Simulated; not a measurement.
Level of theory: DFT PBE, scalar-relativistic, plane waves, PAW. All cells share a 420 eV cutoff and Γ-centred k meshes spaced at most about 0.3 Å⁻¹ (about 0.25 or finer for metals, 2π included). Spin is collinear.

Each guess is relaxed in cell and atoms at zero pressure, on a coarse mesh first where it starts far from rest and then on a converged one. The steps can't lower the symmetry of the start, but it can rise. Energies are static (0 K, no zero-point motion).

Two unrelaxed guesses for V3Se4:

A. (collinear spin from parallel moments)

Space group Im-3m (No. 229). a = 6.752 Å, b = 6.752 Å, c = 6.752 Å, α = 90.00°, β = 90.00°, γ = 90.00°
| atom | site | symmetry | x | y | z |
| --- | --- | --- | --- | --- | --- |
| V | 6b | 4/mm.m | 0.5000 | 0.0000 | 0.0000 |
| Se | 8c | .-3m | 0.2500 | 0.2500 | 0.2500 |

B. (collinear spin from parallel moments)

Space group F-43m (No. 216). a = 8.448 Å, b = 8.448 Å, c = 8.448 Å, α = 90.00°, β = 90.00°, γ = 90.00°
```csv
atom,site,symmetry,x,y,z
V,4a,-43m,0.0000,0.0000,0.0000
V,4d,-43m,0.2500,0.2500,0.7500
V,4b,-43m,0.5000,0.0000,0.0000
Se,16e,.3m,0.3402,0.1598,0.3402
```

Task: Do they relax into the same structure? If not, which is lower?

Result: No. A ends lower, by 1.08 eV/atom. A: Im-3m at 22.0 Å³/atom → Im-3m at 17.7 Å³/atom; B: F-43m at 21.5 Å³/atom → F-43m at 29.6 Å³/atom. Counting Se atoms around V (those within 1.25 times the shortest such distance or 1.15 times the sum of covalent radii; the shortest distance is added where it is long for a bond; a slash parts the counts of unlike sites), the end of A has V 8 and the end of B has V 4/12 from 3.9 Å. End of A. Conventional cell: a = 6.276 Å. Around V lie 8 Se at 2.72 Å and 4 V at 3.14 Å; around Se lie 6 V at 2.72 Å and 6 Se at 3.14 Å. End of B. Conventional cell: a = 9.391 Å. V on its first site has 4 Se at 2.24 Å and 4 V at 4.07 Å; around V on its second site lie 12 Se at 3.93 Å and 8 V at 4.07 Å; Se has 1 V at 2.24 Å, 3 Se at 2.99 Å, 3 Se at 3.65 Å and 6 V at 3.86–3.93 Å; 1 more site not described.

Ends held by symmetry can be saddle points. Neither end is the lowest form computed: that has space group Cm (No. 8), is reached from a Materials Project cell and lies 0.58 eV/atom below the better end. No Hubbard U is applied to the 3d shell of V. The magnetic state reached may not be the lowest. Some candidate types were left out of the draw beforehand, so a known form may be missing.
